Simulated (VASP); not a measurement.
The system is GaSe, a slab with vacuum.

```xyz
4
Lattice="3.7719 0.0000 0.0000 -1.8860 3.2666 0.0000 0.0000 0.0000 22.7449" Properties=species:S:1:pos:R:3 pbc="T T T"
Se    0.0000    2.1777    8.9656
Se    0.0000    2.1777   13.7798
Ga    1.8860    1.0889   10.1497
Ga    1.8860    1.0889   12.5957
```

Base run:

```yaml
Program: VASP 6.6.1
Functional: HSE06
Potentials_or_basis: VASP PAW PBE potentials, release 64 (Se, Ga_d)
Cutoff: 520 eV
k_mesh: 6 × 6 × 1
Occupations: gaussian, width 0.03 eV
Spin: no spin polarisation
```

Its results: band gap on the k mesh 2.98 eV, indirect (least direct gap 3.05 eV); largest force 0.298 eV/Å.

**Question.** The run is repeated on the same cell with these changes: functional from HSE06 to PBE; dispersion from none to D3(BJ). What comes out?

**Answer.** Band gap on the k mesh 2.05 eV, indirect (least direct gap 2.14 eV); largest force 0.005 eV/Å.

Several settings changed at once, so the effect can't be laid on one alone.

Caveats: the PAW data sets were made with another functional, which shifts forces and pressure a little (some runs).

A k mesh can miss the band edges.

Wall times with 4 atoms in the input: PBE+D3(BJ) band structure, 55 s; HSE06 band structure, 31 min. They ran on 2 MPI ranks of Intel Xeon Platinum 8375C (Ice Lake). Launch command: `mpirun -np 2 vasp_std > vasp.out`. The times give a sense of scale, and aren't a controlled comparison. The hosts were shared with other jobs, which can slow a run.
